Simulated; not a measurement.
Here are 2 structures of CaF2, each relaxed with r2SCAN (a plane-wave code). Computed values for non-magnetic cells; some structures come from databases, others from prototypes and may be hypothetical.

fluorite:
```
Ca F
1.0
     0.00000    2.71959    2.71959
     2.71959    0.00000    2.71959
     2.71959    2.71959    0.00000
Ca F
1 2
Cartesian
  0.0000 0.0000 0.0000
  1.3598 1.3598 1.3598
  4.0794 4.0794 4.0794
```

rutile:
```
Ca F
1.0
     5.16465    0.00000    0.00000
     0.00000    5.16465    0.00000
     0.00000    0.00000    3.56067
Ca F
2 4
Direct
  0.00000 0.00000 0.00000
  0.50000 0.50000 0.50000
  0.30754 0.30754 0.00000
  0.19246 0.80754 0.50000
  0.80754 0.19246 0.50000
  0.69246 0.69246 0.00000
```

(1) Which is lowest in energy with r2SCAN, and by how much?

(2) Does the order change among the functionals that relaxed these cells?

(3) What gaps does HSE06 give on these cells?

(4) What gaps does PBE give on these cells?

## Answers

(1) Among these cells the lowest with r2SCAN is fluorite, 83 meV an atom below the next, rutile. Other structures, not computed here, could lie lower.

(2) Not for the lowest cell. PBE agrees on the lowest cell. PBE: fluorite 0, rutile 36 meV an atom.

(3) fluorite: 9.45 i (X → Γ); rutile: 8.98 d (Γ) (eV; d direct, i indirect).

(4) fluorite: 7.38 i (X → Γ); rutile: 6.91 d (Γ) (eV; d direct, i indirect).

The meshes of the hybrids are coarse, so their gaps aren't converged to the digits shown.

Timing: 17 timed runs behind this (inputs of 3 to 6 atoms) took 0.72 to 58 s of wall time each (median 7.8 s), on 2 threads of AMD EPYC 7R13 (Zen 3) or Arm Neoverse N1 (where recorded), plus one NVIDIA H100 GPU for 3 of the runs. Some hosts were shared with other jobs. The program was a development build.
